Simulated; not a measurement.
Theory: DFT PBE, scalar-relativistic, plane waves, PAW. All cells share a 420 eV cutoff and Γ-centred k meshes spaced at most about 0.3 Å⁻¹ (about 0.25 or finer for metals, 2π included). No spin polarisation.

Each guess is relaxed in cell and atoms at zero pressure, on a coarse mesh first where it starts far from rest and then on a converged one. The steps can't lower the symmetry of the start, but it can rise. Energies are static (0 K, no zero-point motion).

This guess for HfC isn't its lowest structure:

Space group I-4m2 (No. 119). a = 4.868 Å, b = 4.868 Å, c = 2.657 Å, α = 90.00°, β = 90.00°, γ = 90.00°
```
atom  site  symmetry       x       y       z
  Hf    2c      -4m2  0.0000  0.5000  0.2500
   C    2a      -4m2  0.0000  0.0000  0.0000
```

Task: Where does the relaxation end?

Result: I-4m2 at 15.7 Å³/atom → I-4m2 at 14.4 Å³/atom. Conventional cell: a = 4.021 Å, c = 3.572 Å. Hf is surrounded by 4 C at 2.20 Å; C is surrounded by 4 Hf at 2.20 Å.

```
Hf C
1.0
    -2.01072    2.01072    1.78608
     2.01072   -2.01072    1.78608
     2.01072    2.01072   -1.78608
Hf C
1 1
Direct
  0.25000 0.75000 0.50000
  0.00000 0.00000 0.00000
```

Task: How far does this end lie above the lowest form of HfC relaxed in the same way, and what is that form?

Result: It lies 0.63 eV/atom above the lowest of the 9 forms computed, a structure that the Crystallography Open Database (COD) lists, of the rock salt type. Space group Fm-3m (No. 225), cubic, a = 4.651 Å. Around Hf lie 6 C at 2.33 Å; around C lie 6 Hf at 2.33 Å. That form has 12.6 Å³/atom and no gap on its mesh; the guess's end has 0.05 eV. Counting C atoms around Hf (those within 1.25 times the shortest such distance or 1.15 times the sum of covalent radii), the guess's end has Hf 4 and the lowest form has Hf 6. Shaken at random and relaxed again, the guess's end falls into a cell with the anti-nickel arsenide type, space group P6_3/mmc (No. 194), 0.43 eV/atom lower, so it is a saddle point or a shallow minimum.

Spin–orbit coupling, which can matter for Hf, is left out. Some types were kept out of the candidates beforehand, so the set may lack a known form.
